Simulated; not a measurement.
These are results of an electronic-structure code, DFT PBE, scalar-relativistic, plane waves, PAW, not measurements. Settings: cutoff 420 eV, Γ-centred meshes spaced at most about 0.3 Å⁻¹, and about 0.25 Å⁻¹ or finer for metals (2π included), Gaussian smearing. Spin is collinear in cells that carry moments; the others ran without spin or lost their moments.

These are static total energies at zero pressure.

Two relaxed structures of CoSi:

A. (parallel moments up to 0.2 μB)

```cif
data_structure
_symmetry_space_group_name_H-M 'Pnma'
_symmetry_Int_Tables_number 62
_cell_length_a 5.3254
_cell_length_b 2.9148
_cell_length_c 6.0055
_cell_angle_alpha 90.000
_cell_angle_beta 90.000
_cell_angle_gamma 90.000
_cell_volume 93.22
loop_
_atom_site_label
_atom_site_type_symbol
_atom_site_symmetry_multiplicity
_atom_site_Wyckoff_symbol
_atom_site_fract_x
_atom_site_fract_y
_atom_site_fract_z
_atom_site_occupancy
Si1 Si 4 c 0.31171 0.75000 0.05873 1
Co1 Co 4 c 0.99615 0.75000 0.80188 1
```

B. (no moments)

```cif
data_structure
_symmetry_space_group_name_H-M 'P6/mmm'
_symmetry_Int_Tables_number 191
_cell_length_a 4.8313
_cell_length_b 4.8313
_cell_length_c 3.7336
_cell_angle_alpha 90.000
_cell_angle_beta 90.000
_cell_angle_gamma 120.000
_cell_volume 75.47
loop_
_atom_site_label
_atom_site_type_symbol
_atom_site_symmetry_multiplicity
_atom_site_Wyckoff_symbol
_atom_site_fract_x
_atom_site_fract_y
_atom_site_fract_z
_atom_site_occupancy
Co1 Co 3 f 0.00000 0.50000 0.00000 1
Si1 Si 2 d 0.66667 0.33333 0.50000 1
Si2 Si 1 a 0.00000 0.00000 0.00000 1
```

Question: Which form is favoured at zero pressure, and by what margin per atom?

Answer: A is lower, by 90 meV/atom. A has the MnP type, space group Pnma (No. 62), 11.7 Å³/atom and no gap on its mesh; B has the CoSn type, space group P6/mmm (No. 191), 12.6 Å³/atom and no gap. Their magnetic states differ too, which can make part of the margin. The denser one is the lower, and pressure would at first widen the difference. In A, Si is surrounded by 6 Co at 2.28–2.38 Å, 2 Si at 2.58 Å and 2 Si at 2.91 Å; Co is surrounded by 6 Si at 2.28–2.38 Å and 6 Co at 2.73–2.91 Å. In B, Co is surrounded by 6 Si at 2.33–2.42 Å and 4 Co at 2.42 Å; Si on a site of symmetry -6m2 is surrounded by 6 Co at 2.33 Å and 3 Si at 2.79 Å; around Si on a site of symmetry 6/mmm lie 6 Co at 2.42 Å. Both come from invented guesses. The lowest form computed isn't among them: it has the FeSi (B20) type, space group P2_13 (No. 198), 10.9 Å³/atom, is reached from a cell as deposited in COD and lies 81 meV/atom below the best shown.

A magnetic state wasn't ruled out in cells without spin, among them P6/mmm. Another magnetic order may lie lower. Cells relaxed within their symmetry can be saddle points. Some structure types and database cells were kept out of the candidates from the start, so a known form may be missing.
